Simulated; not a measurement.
**Ba3LaTa3O12: a ladder of calculations**

Cell of run 1: a computed structure from the Materials Project (it need not be an observed phase), taken as it stands.

Space group R3m:H (No. 160); a = 5.8117, c = 27.9405 Å, γ = 120.00°.

```
site  Wyckoff  site symmetry       x       y       z
 Ba1       3a             3m  0.0000  0.0000  0.2896
 Ba2       3a             3m  0.0000  0.0000  0.7120
 Ba3       3a             3m  0.0000  0.0000  0.8669
  La       3a             3m  0.0000  0.0000  0.1461
 Ta5       3a             3m  0.0000  0.0000  0.4236
 Ta6       3a             3m  0.0000  0.0000  0.5766
 Ta7       3a             3m  0.0000  0.0000  0.0007
  O8       9b             .m  0.1676  0.8324  0.6240
 O11       9b             .m  0.8309  0.1691  0.3733
 O14       9b             .m  0.1650  0.8350  0.4554
 O17       9b             .m  0.8341  0.1659  0.5421
```

One atom of each set is listed; the run and its k-mesh use a cell of 19 atoms with edges of 9.90, 9.90, 9.90 Å.

All runs are DFT with the program (plane waves and PAW, scalar-relativistic unless spin–orbit coupling is named, Γ-centred meshes, Fermi–Dirac smearing where given) in this cell.

Run 1: PBE, atoms as given; 420 eV, 5×5×5 k-points, smearing 0.02 eV.
Run 2: r2SCAN, atoms as given; 500 eV, 5×5×5 k-points, smearing 0.02 eV.
Run 3: PBE, gradients read without the response of the cores, atoms as given; 420 eV, 5×5×5 k-points, smearing 0.02 eV.

```csv
run,Ta5 V_zz (η),Ta6 V_zz (η),Ta7 V_zz (η),O8 V_zz (η)
1,16.98 (0.00),10.25 (0.00),3.65 (0.00),2.82 (0.06)
2,?,?,?,?
3,14.99 (0.00),9.32 (0.00),3.32 (0.00),2.92 (0.06)
```

V_zz in 10²¹ V/m²; 4 of the 11 sets of like atoms are followed.

Problem. Estimate the row of run 2.

Solution. Ta5: 16.67 (0.00); Ta6: 10.03 (0.00); Ta7: 3.52 (0.00); O8: 3.09 (0.06). It lies nearest to run 1, from whose tensors on these sites it differs by 0.31 at most (largest principal value of the difference, on Ta5). Taken one at a time, the response of the cores moves the tensors on these sites by up to 1.98 (largest principal value of the change, on Ta5), the functional (r2SCAN with its higher cutoff) by 0.31 (Ta5).

Without spin–orbit coupling the gradients at and beside Ta can be off by some per cent, at some sites by more. With these PAW files V_zz is typically within 2 to 3 % of all-electron values, but misses above 10 % occur on Ta. In run 2 the atoms aren't at the calculated equilibrium (largest force 0.66 eV/Å). The cell isn't the equilibrium one in run 2 (calculated pressure -5 GPa), and the entry's cell may itself be off.

Timing: 3 timed runs behind this (inputs of 19 atoms) took 63 s to 2.5 min of wall time each, on one thread of Intel Xeon Platinum 8259CL (Skylake/Cascade Lake). Launch command: `dft run input.yaml --threads 1 --pin off --max-ram 2560MiB --backend cpu --events-out ev --progress --plain --runs-dir out`. The hosts were shared, so the times are rough. The program was a development build.
